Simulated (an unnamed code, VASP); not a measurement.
This is a calculation of Mg for VASP 6.6.1.

File INCAR:

```
SYSTEM = Mg
PREC = Accurate
ENCUT = 600
EDIFF = 1E-6
ISMEAR = -1
SIGMA = 0.05
LREAL = .False.
LASPH = .True.
NELM = 100
ALGO = Normal
ISIF = 3
LWAVE = .False.
LCHARG = .False.
IBRION = 2
NSW = 80
EDIFFG = -0.005
```

The input KPOINTS:

```
regular mesh
0
Gamma
  10 10 5
  0 0 0
```

POSCAR

```
Mg
1.0
    3.2093000000      0.0000000000      0.0000000000
   -1.6046500000      2.7793353284      0.0000000000
    0.0000000000      0.0000000000      5.2103000000
Mg
2
Direct
    0.6666666667      0.3333333333      0.7500000000
    0.3333333333      0.6666666667      0.2500000000
```

Potentials or basis: VASP PAW LDA potentials, release 64 (Mg).

The run is started by

```bash
$ cat potpaw_LDA.64/Mg/POTCAR > POTCAR
$ mpirun -np 1 vasp_std > vasp.out
```

Problem. Set up the same calculation for the unnamed code. Potentials there: all-electron LAPW, scalar-relativistic.

Solution. As run (the cutoff follows the program's own potentials):

The input input.yaml:

```yaml
crystal:
  lattice:
    - [3.2093, 0.0, 0.0]
    - [-1.60465, 2.7793353284, 0.0]
    - [0.0, 0.0, 5.2103]
  atoms:
    - { symbol: Mg, position: [0.6666666667, 0.3333333333, 0.75] }
    - { symbol: Mg, position: [0.3333333333, 0.6666666667, 0.25] }
kpoints:
  mp_grid: { grid: [10, 10, 5] }
scf:
  occupations: { method: fermi_dirac, width: 0.05 }
hamiltonian:
  xc: lda
  pseudopotentials: { kind: all_electron, lapw: { basis_error: 0.001 } }
output:
  forces: true
  stress: true
relax:
  f_tol: 0.005
  max_steps: 60
  cell: {}
```

Potentials or basis: all-electron LAPW, scalar-relativistic.

Run with:

```console
$ dft run input.yaml --threads 1 --pin off --max-ram 3072MiB --backend cpu --events-out ev --progress --plain --runs-dir out
```

Both were run:

|  | VASP | unnamed code | unnamed code less VASP |
| --- | --- | --- | --- |
| relaxed volume (Å³/atom) | 21.50 | 21.70 | +0.201 |
| relaxed cell length with the largest relative difference (Å) | 3.097 | 3.107 | +0.0101 |
| energy change over the relaxation (meV/atom) | -18 | -15 | +3.6 |

The unnamed code ran all-electron here, so the differences hold the error of VASP's frozen core and of both bases.

LDA usually gives volumes a few per cent too small. Zero-point motion and thermal expansion aren't in these numbers.

Cost of the runs:

- unnamed code: 5.4 s of wall time on 1 thread of an Arm Neoverse V2, started by `dft run input.yaml --threads 1 --pin off --max-ram 3072MiB --backend cpu --events-out ev --progress --plain --runs-dir out`.

Each run was timed once on a host shared with other jobs, which can slow it. The unnamed code's time covers its whole relaxation, of 5 steps. The unnamed code was a development build. These times show the scale of the cost.
